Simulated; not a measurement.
# K2ZnTe2: one candidate structure, part 2 of 3

Aim: relax K2ZnTe2 from this start, structure listed in a database for this formula (Ibam, No. 72), and see where it ends.

DFT PBE, scalar-relativistic, plane waves, PAW. The steps go on from the part before.

### Step 3. Full relaxation

The input, input.yaml:

```yaml
crystal:
  lattice:
    - [-3.6435214772, 7.0466275633, 3.4753976907]
    - [3.6435214772, -7.0466275633, 3.4753976907]
    - [3.6435214772, 7.0466275633, -3.4753976907]
  atoms:
    - { symbol: K, position: [0.85947023, 0.68349592, 0.54296615] }
    - { symbol: K, position: [0.14052977, 0.31650408, 0.45703385] }
    - { symbol: K, position: [0.64052977, 0.18349592, 0.82402569] }
    - { symbol: K, position: [0.35947023, 0.81650408, 0.17597431] }
    - { symbol: Zn, position: [0.75, 0.75, 0.0] }
    - { symbol: Zn, position: [0.25, 0.25, 0.0] }
    - { symbol: Te, position: [0.60690799, 0.69395513, 0.30086312] }
    - { symbol: Te, position: [0.39309201, 0.30604487, 0.69913688] }
    - { symbol: Te, position: [0.89309201, 0.19395513, 0.08704714] }
    - { symbol: Te, position: [0.10690799, 0.80604487, 0.91295286] }
basis:
  ecutwfc: 420
kpoints:
  mp_grid: { grid: [6, 6, 6] }
hamiltonian:
  xc: pbe
scf:
  occupations: { method: gaussian, width: 0.02 }
output:
  forces: true
  stress: true
  eigenvalues: true
relax:
  adjacent_minimum: "off"
  f_tol: 0.01
  max_steps: 80
  cell: { stress_tol: 0.05 }
```

Command:

```bash
$ dft run input.yaml --threads 1 --pin off --max-ram 2560MiB --backend cpu --events-out ev --progress --plain --runs-dir out
```

Standard output:

```text
Warning: RAYON_NUM_THREADS=1 ignored (pool sized by the plan → 1); use --threads N
Engine: dft, aarch64-unknown-linux-gnu
Pseudopotentials: kind: paw
Pseudopotential: K, paw, valence charge 9, recommended cutoff 420 eV (normal), K.paw
Pseudopotential: Zn, paw, valence charge 12, recommended cutoff 420 eV (normal), Zn.paw
Pseudopotential: Te, paw, valence charge 16, recommended cutoff 420 eV (normal), Te.paw
Functional definition: PBE
  parameter kappa = 0.804
  parameter beta = 0.06672455060314922
  exchange = pbe_x(kappa = kappa, mu = beta*pi^2/3)
  correlation = pbe_c(beta = beta)
Crystal: 10 atoms, lattice volume = 356.917 Å³
Basis set: ecut = 420 eV, 6969 PW (Γ), exchange–correlation on 120×120×120 points (8 copies of the dense FFT grid, shifted against one another)
Bands: 75, of which v1, the nominal top of the filled ones, is band 62 counted from 1 (61 counted from 0)
Symmetry: 8 space group operations
Space group: Ibam (ITA 72), of the structure as read, at distance tolerance 7.1e-5 Å
k-points: 46 of 216
Non-local potential: K, projectors of the file, l = 0: 3, l = 1: 2, l = 2: 2
Non-local potential: Zn, projectors of the file, l = 0: 2, l = 1: 2, l = 2: 3, l = 3: 1
Non-local potential: Te, projectors of the file, l = 0: 2, l = 1: 2, l = 2: 2, l = 3: 2
PAW form: soft (Blöchl's): semilocal exchange-correlation on the pseudo side does not see the compensation charge
PAW one-centre angular grid: K, 110 points (default); XC on 64 Gauss nodes
PAW one-centre angular grid: Zn, 590 points (default); XC on 64 Gauss nodes
PAW one-centre angular grid: Te, 590 points (default); XC on 64 Gauss nodes
Initial density: superposition of atomic densities (neutral atoms: chi_scale 0, normalization atom), corrected by the library's trained network
Initial wavefunctions: pseudopotential atomic-orbital guess
Functional: x = pbe(κ = 0.804, μ = 0.2195149727645171), c = pbe(β = 0.06672455060314922)
SCF iter   1: F=—  HF=-40717.814531 eV  |F-HF|=—  |Δ(HF+E_count)|=         —  Δρ=7.33e-4  dr2=3.20e-3  ethr=1.77e-3  ⟨swp⟩=8.2  Hψ=15739  notcnv=0  defer=75
preconditioner: auto → Resta (q_TF=auto, 2.288 Å⁻¹)  ε∞=3.1  [insulator: Δε(μ)=2.085 eV  Ē_g=11.800 eV  σ=0.020 eV  W_gap=1.00  n_scr=68 (ndim 8)  ℏωp=17.1 eV  f_vac=0.151  D(μ)=0.00/eV (n_scr^D=0)  ε∞_Penn≈3.1]
SCF iter   2: F=—  HF=-40717.812411 eV  |F-HF|=—  |Δ(HF+E_count)|=   2.12e-3  Δρ=4.33e-4  dr2=1.39e-3  ethr=2.58e-6  ⟨swp⟩=3.0  Hψ=7660  notcnv=0  defer=263
SCF iter   3: F=—  HF=-40717.812315 eV  |F-HF|=—  |Δ(HF+E_count)|=   9.66e-5  Δρ=2.15e-4  dr2=2.09e-4  ethr=1.12e-6  ⟨swp⟩=2.1  Hψ=4383  notcnv=0  defer=263
SCF iter   4: F=—  HF=-40717.812391 eV  |F-HF|=—  |Δ(HF+E_count)|=   7.65e-5  Δρ=1.42e-4  dr2=6.05e-5  ethr=1.68e-7  ⟨swp⟩=2.0  Hψ=4403  notcnv=0  defer=263
SCF iter   5: F=—  HF=-40717.812410 eV  |F-HF|=—  |Δ(HF+E_count)|=   1.89e-5  Δρ=4.58e-5  dr2=1.81e-5  ethr=4.88e-8  ⟨swp⟩=2.0  Hψ=4188  notcnv=0  defer=263
SCF iter   6: F=—  HF=-40717.812409 eV  |F-HF|=—  |Δ(HF+E_count)|=   1.40e-6  Δρ=1.90e-5  dr2=3.68e-6  ethr=1.46e-8  ⟨swp⟩=2.0  Hψ=4179  notcnv=0  defer=263
SCF iter   7: F=—  HF=-40717.812408 eV  |F-HF|=—  |Δ(HF+E_count)|=   4.77e-7  Δρ=4.10e-6  dr2=1.02e-7  ethr=2.96e-9  ⟨swp⟩=2.9  Hψ=5874  notcnv=0  defer=263
SCF iter   8: F=-40717.812408 eV  HF=-40717.812408 eV  |F-HF|=6.74e-9  |Δ(HF+E_count)|=   2.65e-8  Δρ=7.55e-7  dr2=3.51e-9  ethr=8.06e-11  ⟨swp⟩=13.9  Hψ=16794  notcnv=0
SCF 1 converged in 8 iterations: F = -40717.812408 eV  dr2 = 3.51e-9
relax step   1: F+E_penalty+E_count = -40717.81240848 eV  Δ(F+E_penalty+E_count) = +0.000e0 eV  max|allowed force component| = 9.072e-2 eV/Å  Δτ_max = 0.0000 Å  P = +0.692 GPa  Ω = 356.917 Å³  (8 SCF iters, dr2 threshold 1.00e-7 eV, accepted)
Crystal: 10 atoms, lattice volume = 363.452 Å³
Basis set: ecut = 420 eV, 7117 PW (Γ), exchange–correlation on 120×120×120 points (8 copies of the dense FFT grid, shifted against one another)
Initial density: handed on by an earlier stage of this run
Initial wavefunctions: those handed on with the density
iter 1 solved again at ethr=4.32e-6 eV; its pass at ethr=3.10e-3 eV (dr2=5.36e-3 eV) is discarded
SCF iter   1: F=—  HF=-40717.831335 eV  |F-HF|=—  |Δ(HF+E_count)|=         —  Δρ=7.55e-4  dr2=5.43e-3  ethr=4.32e-6  ⟨swp⟩=3.8  Hψ=15385  notcnv=0
preconditioner: auto → Resta (q_TF=auto, 2.281 Å⁻¹)  ε∞=3.1  [insulator: Δε(μ)=2.057 eV  Ē_g=11.760 eV  σ=0.020 eV  W_gap=1.00  n_scr=68 (ndim 8)  ℏωp=17.0 eV  f_vac=0.155  D(μ)=0.00/eV (n_scr^D=0)  ε∞_Penn≈3.1]
SCF iter   2: F=—  HF=-40717.830054 eV  |F-HF|=—  |Δ(HF+E_count)|=   1.28e-3  Δρ=2.60e-4  dr2=3.22e-4  ethr=4.32e-6  ⟨swp⟩=2.3  Hψ=5763  notcnv=0
SCF iter   3: F=—  HF=-40717.830006 eV  |F-HF|=—  |Δ(HF+E_count)|=   4.81e-5  Δρ=1.98e-4  dr2=1.05e-4  ethr=2.60e-7  ⟨swp⟩=2.0  Hψ=5064  notcnv=0
SCF iter   4: F=—  HF=-40717.829991 eV  |F-HF|=—  |Δ(HF+E_count)|=   1.59e-5  Δρ=7.05e-5  dr2=2.11e-5  ethr=8.43e-8  ⟨swp⟩=2.0  Hψ=4453  notcnv=0
SCF iter   5: F=—  HF=-40717.829999 eV  |F-HF|=—  |Δ(HF+E_count)|=   8.51e-6  Δρ=2.16e-5  dr2=3.23e-6  ethr=1.70e-8  ⟨swp⟩=2.0  Hψ=4458  notcnv=0
SCF iter   6: F=-40717.830003 eV  HF=-40717.830003 eV  |F-HF|=3.16e-7  |Δ(HF+E_count)|=   3.51e-6  Δρ=5.43e-6  dr2=2.07e-7  ethr=8.06e-10  ⟨swp⟩=9.5  Hψ=16663  notcnv=0
SCF 2 converged in 6 iterations: F = -40717.830003 eV  dr2 = 2.07e-7
relax step   2: F+E_penalty+E_count = -40717.83000286 eV  Δ(F+E_penalty+E_count) = -1.759e-2 eV  max|allowed force component| = 2.620e-2 eV/Å  Δτ_max = 0.0090 Å  P = +0.163 GPa  Ω = 363.452 Å³  energy of the carried Pulay correction = -8.173e-4 eV  (6 SCF iters, dr2 threshold 1.00e-6 eV, accepted)
Crystal: 10 atoms, lattice volume = 367.830 Å³
Basis set: ecut = 420 eV, 7217 PW (Γ), exchange–correlation on 120×120×120 points (8 copies of the dense FFT grid, shifted against one another)
iter 1 solved again at ethr=1.38e-6 eV; its pass at ethr=3.10e-3 eV (dr2=1.71e-3 eV) is discarded
SCF iter   1: F=—  HF=-40717.833627 eV  |F-HF|=—  |Δ(HF+E_count)|=         —  Δρ=6.28e-4  dr2=1.72e-3  ethr=1.38e-6  ⟨swp⟩=4.2  Hψ=15392  notcnv=0
preconditioner: auto → Resta (q_TF=auto, 2.276 Å⁻¹)  ε∞=3.1  [insulator: Δε(μ)=2.071 eV  Ē_g=11.737 eV  σ=0.020 eV  W_gap=1.00  n_scr=68 (ndim 8)  ℏωp=16.9 eV  f_vac=0.159  D(μ)=0.00/eV (n_scr^D=0)  ε∞_Penn≈3.1]
SCF iter   2: F=—  HF=-40717.833139 eV  |F-HF|=—  |Δ(HF+E_count)|=   4.88e-4  Δρ=3.07e-4  dr2=3.81e-4  ethr=1.38e-6  ⟨swp⟩=2.7  Hψ=5648  notcnv=0
SCF iter   3: F=—  HF=-40717.833029 eV  |F-HF|=—  |Δ(HF+E_count)|=   1.10e-4  Δρ=6.28e-5  dr2=1.59e-5  ethr=3.07e-7  ⟨swp⟩=2.7  Hψ=5795  notcnv=0
SCF iter   4: F=—  HF=-40717.833059 eV  |F-HF|=—  |Δ(HF+E_count)|=   3.04e-5  Δρ=4.65e-5  dr2=6.20e-6  ethr=1.29e-8  ⟨swp⟩=2.0  Hψ=4693  notcnv=0
SCF iter   5: F=—  HF=-40717.833058 eV  |F-HF|=—  |Δ(HF+E_count)|=   1.08e-6  Δρ=1.61e-5  dr2=1.22e-6  ethr=5.00e-9  ⟨swp⟩=2.0  Hψ=4453  notcnv=0
SCF iter   6: F=—  HF=-40717.833059 eV  |F-HF|=—  |Δ(HF+E_count)|=   6.98e-7  Δρ=4.42e-6  dr2=1.48e-7  ethr=9.85e-10  ⟨swp⟩=2.0  Hψ=4468  notcnv=0
SCF iter   7: F=-40717.833059 eV  HF=-40717.833059 eV  |F-HF|=2.16e-8  |Δ(HF+E_count)|=   2.08e-7  Δρ=1.29e-6  dr2=9.98e-9  ethr=8.25e-11  ⟨swp⟩=9.1  Hψ=15527  notcnv=0
SCF 3 converged in 7 iterations: F = -40717.833059 eV  dr2 = 9.98e-9
relax step   3: F+E_penalty+E_count = -40717.83305881 eV  Δ(F+E_penalty+E_count) = -3.056e-3 eV  max|allowed force component| = 1.062e-2 eV/Å  Δτ_max = 0.0156 Å  P = +0.013 GPa  Ω = 367.830 Å³  energy of the carried Pulay correction = -1.357e-3 eV  (7 SCF iters, dr2 threshold 1.02e-7 eV, accepted)
Crystal: 10 atoms, lattice volume = 367.796 Å³
Basis set: ecut = 420 eV, 7221 PW (Γ), exchange–correlation on 120×120×120 points (8 copies of the dense FFT grid, shifted against one another)
iter 1 solved again at ethr=1.04e-6 eV; its pass at ethr=3.10e-3 eV (dr2=1.29e-3 eV) is discarded
SCF iter   1: F=—  HF=-40717.833669 eV  |F-HF|=—  |Δ(HF+E_count)|=         —  Δρ=3.99e-4  dr2=1.38e-3  ethr=1.04e-6  ⟨swp⟩=3.7  Hψ=14634  notcnv=0
preconditioner: auto → Resta (q_TF=auto, 2.276 Å⁻¹)  ε∞=3.1  [insulator: Δε(μ)=2.057 eV  Ē_g=11.729 eV  σ=0.020 eV  W_gap=1.00  n_scr=68 (ndim 8)  ℏωp=16.9 eV  f_vac=0.158  D(μ)=0.00/eV (n_scr^D=0)  ε∞_Penn≈3.1]
SCF iter   2: F=—  HF=-40717.833305 eV  |F-HF|=—  |Δ(HF+E_count)|=   3.64e-4  Δρ=1.44e-4  dr2=1.19e-4  ethr=1.04e-6  ⟨swp⟩=2.0  Hψ=5198  notcnv=0
SCF iter   3: F=—  HF=-40717.833275 eV  |F-HF|=—  |Δ(HF+E_count)|=   3.03e-5  Δρ=5.80e-5  dr2=1.33e-5  ethr=9.56e-8  ⟨swp⟩=2.0  Hψ=5126  notcnv=0
SCF iter   4: F=—  HF=-40717.833282 eV  |F-HF|=—  |Δ(HF+E_count)|=   7.09e-6  Δρ=4.29e-5  dr2=5.03e-6  ethr=1.07e-8  ⟨swp⟩=2.0  Hψ=4461  notcnv=0
SCF iter   5: F=—  HF=-40717.833298 eV  |F-HF|=—  |Δ(HF+E_count)|=   1.68e-5  Δρ=8.76e-6  dr2=2.49e-7  ethr=4.06e-9  ⟨swp⟩=2.0  Hψ=4453  notcnv=0
SCF iter   6: F=—  HF=-40717.833299 eV  |F-HF|=—  |Δ(HF+E_count)|=   1.60e-7  Δρ=2.73e-6  dr2=2.42e-8  ethr=2.01e-10  ⟨swp⟩=2.0  Hψ=4646  notcnv=0
SCF iter   7: F=-40717.833299 eV  HF=-40717.833299 eV  |F-HF|=1.16e-9  |Δ(HF+E_count)|=   3.41e-8  Δρ=4.73e-7  dr2=1.04e-9  ethr=5.68e-12  ⟨swp⟩=8.8  Hψ=14699  notcnv=0
SCF 4 converged in 7 iterations: F = -40717.833299 eV  dr2 = 1.04e-9
relax step   4: F+E_penalty+E_count = -40717.83329867 eV  Δ(F+E_penalty+E_count) = -2.399e-4 eV  max|allowed force component| = 6.307e-3 eV/Å  Δτ_max = 0.0106 Å  P = -0.001 GPa  Ω = 367.796 Å³  energy of the carried Pulay correction = -1.353e-3 eV  (7 SCF iters, dr2 threshold 7.05e-9 eV, accepted)
Initial wavefunctions: pseudopotential atomic-orbital guess (no wavefunctions were taken with the density)
iter 1 solved again at ethr=8.64e-7 eV; its pass at ethr=3.10e-3 eV (dr2=1.07e-3 eV) is discarded
SCF iter   1: F=—  HF=-40717.826121 eV  |F-HF|=—  |Δ(HF+E_count)|=         —  Δρ=2.11e-4  dr2=7.81e-6  ethr=8.64e-7  ⟨swp⟩=5.0  Hψ=24248  notcnv=0
preconditioner: auto → Resta (q_TF=auto, 2.276 Å⁻¹)  ε∞=3.1  [insulator: Δε(μ)=2.063 eV  Ē_g=11.734 eV  σ=0.020 eV  W_gap=1.00  n_scr=68 (ndim 8)  ℏωp=16.9 eV  f_vac=0.158  D(μ)=0.00/eV (n_scr^D=0)  ε∞_Penn≈3.1]
SCF iter   2: F=—  HF=-40717.832522 eV  |F-HF|=—  |Δ(HF+E_count)|=   6.40e-3  Δρ=1.09e-4  dr2=2.31e-6  ethr=6.29e-9  ⟨swp⟩=2.4  Hψ=5482  notcnv=0
SCF iter   3: F=—  HF=-40717.834344 eV  |F-HF|=—  |Δ(HF+E_count)|=   1.82e-3  Δρ=4.05e-5  dr2=4.29e-7  ethr=1.86e-9  ⟨swp⟩=2.0  Hψ=5198  notcnv=0
SCF iter   4: F=—  HF=-40717.834629 eV  |F-HF|=—  |Δ(HF+E_count)|=   2.85e-4  Δρ=1.36e-5  dr2=1.89e-7  ethr=3.46e-10  ⟨swp⟩=2.0  Hψ=5198  notcnv=0
SCF iter   5: F=—  HF=-40717.834647 eV  |F-HF|=—  |Δ(HF+E_count)|=   1.86e-5  Δρ=4.99e-6  dr2=3.60e-8  ethr=1.52e-10  ⟨swp⟩=2.0  Hψ=4420  notcnv=0
SCF iter   6: F=—  HF=-40717.834650 eV  |F-HF|=—  |Δ(HF+E_count)|=   2.84e-6  Δρ=1.10e-6  dr2=5.20e-9  ethr=2.90e-11  ⟨swp⟩=2.0  Hψ=4462  notcnv=0
SCF iter   7: F=—  HF=-40717.834650 eV  |F-HF|=—  |Δ(HF+E_count)|=   1.37e-7  Δρ=2.34e-7  dr2=4.75e-10  ethr=4.19e-12  ⟨swp⟩=2.0  Hψ=4670  notcnv=0
SCF iter   8: F=-40717.834650 eV  HF=-40717.834650 eV  |F-HF|=1.53e-10  |Δ(HF+E_count)|=   1.80e-9  Δρ=7.79e-8  dr2=3.35e-11  ethr=1.00e-12  ⟨swp⟩=6.6  Hψ=12764  notcnv=0
SCF 5 converged in 8 iterations: F = -40717.834650 eV  dr2 = 3.35e-11
relax step   5: F+E_penalty+E_count = -40717.83465045 eV  Δ(F+E_penalty+E_count) = -1.352e-3 eV  max|allowed force component| = 6.374e-3 eV/Å  Δτ_max = 0.0000 Å  P = -0.001 GPa  Ω = 367.796 Å³  stress off target by 1.25e-2 GPa  SCF on the basis re-selected at this cell (its energy is not comparable with the rows above)  (8 SCF iters)
basis re-selected at this cell: Δ(F+E_penalty+E_count) = -1.352e-3 eV, ΔP = -0.001 GPa vs the last step (what re-selecting the basis moved, of the pressure what is left beyond the Pulay correction that the steps carried, after the strain that the cell walked since its last selection, with what the two solves' SCF thresholds leave and, on support functions, any second-order correction that the steps lacked; it is no measure of the basis error at this ecutwfc). This SCF's stress stands 1.25e-2 GPa from its target on what of the cell is left free (relax.cell.stress_tol is 5.00e-2 GPa) and its largest allowed force component is 6.37e-3 eV/Å (relax.f_tol is 1.00e-2 eV/Å): within both
SCF converged after 8 iterations
Free energy (F): -40717.834650 eV
Harris-Foulkes:  -40717.834650 eV  (|F-HF|=1.53e-10)
Internal energy: -40717.834650 eV  (E = F + TS)
E sigma→0 (E₀):  -40717.834650 eV
Fermi energy:    5.375795 eV
--- Per-component energies (eV) ---
  E_band       = -1662.268854
  E_kinetic    = 2000.201822
  E_local      = -14258.389015  (includes V_loc(G=0)·N_el)
  E_nonlocal   = 39.065309
  E_hartree    = 7085.484810
  E_xc         = -1312.135031
  E_vxc        = -1179.913793  (∫ρ·V_xc dr)
  E_paw        = -25435.210491  (= ΣΔE_a)
  E_vpaw       = -2434.201535  (= ΣTr[D̂ρ^β])
  E_aug_tail   = -0.001536  (compensation charges beyond the density's cutoff)
  E_ewald      = -8836.850519
  E_smearing   = -0.000000  (= −TS)
  E_closure    = -0.000000  (closes the sum)
  Σ components = -40717.834650   (vs F -40717.834650, Δ=0.00e0)
--- Forces (eV/Å), atoms counted from 1 ---
  atom   1  K      0.00181117     0.00030349    -0.00000000
  atom   2  K     -0.00181117    -0.00030349     0.00000000
  atom   3  K      0.00181117    -0.00030349     0.00000000
  atom   4  K     -0.00181117     0.00030349    -0.00000000
  atom   5  Zn    -0.00000000     0.00000000     0.00000000
  atom   6  Zn     0.00000000    -0.00000000    -0.00000000
  atom   7  Te    -0.00637403     0.00490055     0.00000000
  atom   8  Te     0.00637403    -0.00490055    -0.00000000
  atom   9  Te    -0.00637403    -0.00490055     0.00000000
  atom  10  Te     0.00637403     0.00490055    -0.00000000
  max |Σ_I F_I| component: 8.67e-19 eV/Å
--- Stress (GPa, compression-positive) ---
       -0.012453       0.000000      -0.000000
        0.000000       0.011555       0.000000
       -0.000000       0.000000      -0.003429
  P = ⅓ Tr σ = -0.0014 GPa (-0.014 kbar)
--- Band table (eV; the first three rows and the last of 46) ---
  k-point 0: bands = ["-30.8739", "-30.8732", "-30.8731", "-30.8731", "-30.8690", "-30.8689", "-30.8679", "-30.8679", "-30.7979", "-30.7977", "-30.7976", "-30.7974", "-30.7946", "-30.7946", "-30.7943", "-30.7942", "-30.7752", "-30.7750", "-30.7746", "-30.7746", "-25.5241", "-25.5211", "-25.5197", "-25.5194", "-9.0782", "-9.0673", "-9.0479", "-9.0418", "-9.0399", "-9.0313", "-9.0304", "-9.0261", "-9.0226", "-9.0170", "-8.9914", "-8.9913", "-5.8185", "-5.1934", "-5.1687", "-5.1149", "-1.9596", "-1.8911", "-1.8531", "-1.8509", "-1.8264", "-1.8143", "-1.7947", "-1.7881", "-1.7424", "-1.7386", "0.6752", "0.8043", "2.1453", "2.8415", "3.0168", "3.0953", "3.1038", "3.3249", "4.0115", "4.2248", "4.3272", "4.3458", "6.4058", "7.0169", "7.5966", "8.5286", "8.6462", "8.6723", "8.7751", "8.9154", "9.2029", "9.3969", "9.4441", "9.7785", "10.4346"]
  k-point 1: bands = ["-30.8739", "-30.8732", "-30.8731", "-30.8731", "-30.8690", "-30.8689", "-30.8679", "-30.8679", "-30.7979", "-30.7977", "-30.7976", "-30.7974", "-30.7946", "-30.7946", "-30.7943", "-30.7942", "-30.7752", "-30.7750", "-30.7746", "-30.7746", "-25.5239", "-25.5213", "-25.5197", "-25.5194", "-9.0779", "-9.0672", "-9.0513", "-9.0437", "-9.0393", "-9.0373", "-9.0281", "-9.0237", "-9.0230", "-9.0143", "-8.9948", "-8.9907", "-5.7944", "-5.1942", "-5.1642", "-5.1224", "-1.9587", "-1.8911", "-1.8532", "-1.8508", "-1.8264", "-1.8147", "-1.7990", "-1.7880", "-1.7423", "-1.7382", "0.6757", "0.8100", "2.1074", "2.8610", "2.9967", "3.0750", "3.0832", "3.4023", "4.0068", "4.0927", "4.1925", "4.3021", "6.7616", "7.0741", "7.7044", "8.3374", "8.5172", "8.6968", "8.9245", "9.0158", "9.1949", "9.5487", "9.5870", "9.8204", "10.3861"]
  k-point 2: bands = ["-30.8739", "-30.8732", "-30.8731", "-30.8731", "-30.8690", "-30.8689", "-30.8679", "-30.8679", "-30.7979", "-30.7977", "-30.7976", "-30.7974", "-30.7946", "-30.7945", "-30.7943", "-30.7942", "-30.7752", "-30.7750", "-30.7746", "-30.7746", "-25.5234", "-25.5219", "-25.5197", "-25.5195", "-9.0765", "-9.0679", "-9.0558", "-9.0481", "-9.0404", "-9.0369", "-9.0330", "-9.0267", "-9.0178", "-9.0103", "-9.0002", "-8.9893", "-5.7430", "-5.1944", "-5.1625", "-5.1350", "-1.9567", "-1.8909", "-1.8532", "-1.8507", "-1.8264", "-1.8181", "-1.8055", "-1.7880", "-1.7423", "-1.7374", "0.6766", "0.8259", "2.0387", "2.8957", "2.9397", "3.0446", "3.0867", "3.5015", "3.6940", "4.0652", "4.1233", "4.2208", "7.1130", "7.3713", "7.9681", "8.4614", "8.4670", "8.6714", "8.7686", "9.1638", "9.5191", "9.6222", "9.8816", "9.9976", "10.0394"]
  k-point 45: bands = ["-30.8739", "-30.8732", "-30.8731", "-30.8731", "-30.8690", "-30.8689", "-30.8679", "-30.8679", "-30.7979", "-30.7977", "-30.7976", "-30.7974", "-30.7946", "-30.7946", "-30.7943", "-30.7942", "-30.7752", "-30.7750", "-30.7746", "-30.7746", "-25.5233", "-25.5220", "-25.5196", "-25.5195", "-9.0867", "-9.0602", "-9.0591", "-9.0359", "-9.0318", "-9.0285", "-9.0265", "-9.0256", "-9.0163", "-9.0143", "-9.0027", "-9.0019", "-5.7320", "-5.2239", "-5.1974", "-5.1492", "-1.9552", "-1.8911", "-1.8530", "-1.8505", "-1.8342", "-1.8275", "-1.8022", "-1.7882", "-1.7436", "-1.7424", "0.6542", "0.8973", "2.2869", "3.0067", "3.1426", "3.1797", "3.2790", "3.2919", "3.4660", "4.0885", "4.1572", "4.1890", "6.4173", "7.4835", "7.9686", "8.0336", "8.0347", "8.2179", "8.2822", "8.5423", "9.6608", "9.9981", "10.1666", "10.2595", "10.4778"]
--- Relaxed structure (4 steps of the walk, 4 accepted, 1 SCFs on fresh bases) ---
  F+E_penalty+E_count = -40717.83465045 eV   max|allowed force component| = 6.374e-3 eV/Å   (the final SCF, on the basis selected at the relaxed cell)
  cell:  # Å, volume = 367.7959 Å³
    - [-3.6841983237705422, 7.087833080533771, 3.521197575993339]
    - [3.6841983237705422, -7.087833080533771, 3.521197575993339]
    - [3.6841983237705422, 7.087833080533771, -3.521197575993339]
  atoms:
    - { symbol: K, position: [0.8593667010310446, 0.6829232408843675, 0.5422899419154121] }
    - { symbol: K, position: [0.14063329896895546, 0.3170767591156325, 0.457710058084588] }
    - { symbol: K, position: [0.6406332989689553, 0.1829232408843675, 0.8235565398533229] }
    - { symbol: K, position: [0.3593667010310447, 0.8170767591156326, 0.17644346014667706] }
    - { symbol: Zn, position: [0.7500000000000001, 0.7500000000000001, 6.154445727384308e-21] }
    - { symbol: Zn, position: [0.25000000000000006, 0.25000000000000006, 6.1544457273843144e-21] }
    - { symbol: Te, position: [0.6065405730609639, 0.6935654770064291, 0.300106050067393] }
    - { symbol: Te, position: [0.3934594269390363, 0.30643452299357077, 0.6998939499326071] }
    - { symbol: Te, position: [0.8934594269390365, 0.1935654770064293, 0.08702490394546553] }
    - { symbol: Te, position: [0.10654057306096382, 0.8064345229935709, 0.9129750960545346] }
```

Wall time 9.3 min (1 thread of Arm Neoverse V1, shared host); peak memory 1.2 GiB.

The steps of the relaxation:

```csv
step,E - E(step 1) (eV/cell),largest force component (eV/Å),pressure (GPa),volume (Å³)
1,0.0000,0.0907,0.69,356.92
2,-0.0176,0.0262,0.16,363.45
3,-0.0207,0.0106,0.01,367.83
4,-0.0209,0.0063,0.00,367.80
5,-0.0222,0.0064,0.00,367.80
```

Step 1 is the start. Step 5 repeats the geometry before it on a plane-wave basis chosen anew for that cell, so its energy need not be comparable with the rows above.

Lengths and angles in the start's conventional setting:

|  | before | after | change |
| --- | --- | --- | --- |
| a (Å) | 7.287 | 7.368 | +1.1 % |
| b (Å) | 14.093 | 14.176 | +0.6 % |
| c (Å) | 6.951 | 7.042 | +1.3 % |
| volume (Å³/atom) | 35.69 | 36.78 | +3.0 % |
| shortest distance (Å) | 2.699 | 2.723 | +0.9 % |
| space group (0.01 Å) | Ibam | Ibam | same |

The run keeps the 8 symmetry operations of the start, so it could not have lowered the symmetry.

(Continued in part 3 of 3.)
